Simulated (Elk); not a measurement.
## CoSi: computed DOS

```
Co Si
1.0
     2.78133    0.00000    0.00000
     0.00000    2.78133    0.00000
     0.00000    0.00000    2.78133
Co Si
1 1
Direct
  0.00000 0.00000 0.00000
  0.50000 0.50000 0.50000
```

Structure from Materials Project entry mp-22746 (possibly hypothetical), not relaxed further.

Runs of this kind can end on a higher state of the open shell or of the magnetic order, so this needn't be the ground state of the method.

All numbers below come from Elk 11.2.3 with local patches, DFT, PBE, all-electron APW+lo, Dirac cores, scalar-relativistic bands.

The runs use a Γ-centred 12×12×12 k mesh, Fermi–Dirac smearing of 0.0544 eV, R·Kmax = 8 on the mean sphere radius, lmax = 10, spin-polarised from start moments Co1 up, ending with a cell moment of 0.60 μB; Elk's stock basis has no local orbital for empty d or f shells, so empty levels can lie too high; no run of a second program bears this one out, and levels, gaps and moments can depend on Elk's basis and start.

Q: Which of the resolved shells contributes most within 0.3 eV of the Fermi level?

A: Co d, with 75 % of all states there; Si p follows with 5 %.

Q: Where is the centre of the filled Co d states between -15 eV and the top of the filled states?

A: -2.66 eV from the Fermi level.

Q: Tabulate the density of states.

A: States per eV and cell, averaged over 0.6 eV, from -5.5 to 3.5 eV, with energies (bin centres) from the Fermi level; empty bins are left out. The partial columns, the largest 5 alone, are parts inside the muffin-tin spheres by angular momentum, or the part between the spheres (interstitial), summed over atoms of an element and both spins.
```tsv
E (eV)	spin-up	spin-down	Co d	interstitial	Si p	Co p	Si s
-5.3	0.57	0.56	0.36	0.44	0.21	0.06	0.02
-4.8	0.61	0.52	0.44	0.40	0.18	0.06	0.01
-4.2	0.66	0.49	0.63	0.33	0.12	0.04	0.00
-3.6	0.57	0.52	0.73	0.24	0.06	0.02	0.00
-3.0	1.24	0.49	1.32	0.28	0.05	0.02	0.00
-2.4	2.03	1.80	3.06	0.51	0.11	0.05	0.01
-1.9	1.34	1.98	2.77	0.36	0.05	0.05	0.00
-1.3	0.44	0.96	1.15	0.15	0.02	0.03	0.02
-0.7	0.89	0.16	0.82	0.11	0.04	0.03	0.02
-0.1	0.44	0.75	0.90	0.13	0.06	0.03	0.04
0.5	0.27	0.79	0.71	0.15	0.08	0.04	0.05
1.0	0.26	0.31	0.27	0.11	0.06	0.03	0.08
1.6	0.51	0.37	0.42	0.17	0.07	0.03	0.13
2.2	0.52	0.56	0.44	0.26	0.11	0.06	0.11
2.8	0.44	0.51	0.32	0.27	0.13	0.06	0.07
3.3	0.43	0.45	0.25	0.27	0.16	0.06	0.05
```

Run time: the Elk run behind this (2 atoms in its input) took 7.3 min on one thread (processor not recorded). Launch command: `OMP_NUM_THREADS=1 elk`.
